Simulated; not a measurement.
Crystal: Mn3Si.

```
Mn Si
1.0
     0.00000    2.86100    2.86100
     2.86100    0.00000    2.86100
     2.86100    2.86100    0.00000
Mn Si
3 1
Direct
  0.75000 0.75000 0.75000
  0.25000 0.25000 0.25000
  0.50000 0.50000 0.50000
  0.00000 0.00000 0.00000
```

| Quantity | Value |
| --- | --- |
| Program | unnamed code |
| Task | single point |
| Functional | PBE |
| Potentials or basis | all-electron LAPW, scalar-relativistic |
| Cutoff | 305 eV (chosen from the basis error) |
| Basis error allowed | 0.001 eV/atom |
| k mesh | 8 × 8 × 8 |
| Occupations | fermi-dirac, width 0.05 eV |
| Spin | collinear spin, ferromagnetic start |
| Starting moments | [4.0, 4.0, 4.0, 0.0] μB |

On this cell: pressure -8.1 GPa; largest force zero by symmetry; net moment 1.01 μB per cell; site moments Mn -0.86, +2.67; Si +0.04 μB; band gap on the k mesh none (metal or under the smearing width).

The same run follows on a disturbed copy (atoms moved at random, drawn with an rms of 0.05 Å):

```
CELL_PARAMETERS angstrom
0.00000 2.86100 2.86100
2.86100 0.00000 2.86100
2.86100 2.86100 0.00000
ATOMIC_POSITIONS crystal
Mn 0.74461 0.77229 0.74188
Mn 0.26801 0.24357 0.24776
Mn 0.51111 0.47493 0.50556
Si 0.00258 0.00280 0.98626
```

Problem. What does the disturbed cell give?

Solution. The energy (extrapolated to zero smearing) moves by +26.2 meV/atom; pressure -7.3 GPa; largest force 1.194 eV/Å; net moment 1.01 μB per cell; site moments Mn -0.81, -0.82, +2.57; Si +0.04 μB; band gap on the k mesh none (metal or under the smearing width).

Forces in eV/Å, atoms in the order of the input:
```
Mn  -0.863  0.663 -0.492
Mn   0.201 -0.666 -0.186
Mn   0.431 -0.395  0.580
Si   0.232  0.398  0.098
```

Stress tensor (GPa, compression positive):
```
-7.39 -0.04  0.68
-0.04 -7.05 -0.43
 0.68 -0.43 -7.41
```

Caveats: the starting moments weren't kept.

Of two timed runs behind this (PBE single point; inputs of 4 atoms), the shorter needed 23 s of wall time and the longer 5.9 min, on 4 threads of Arm Neoverse V1. Launch command: `dft run input.yaml --threads 4 --pin off --max-ram 12288MiB --backend cpu --events-out ev --progress --plain --runs-dir out`. The hosts were shared, so the times are rough. The program was a development build.
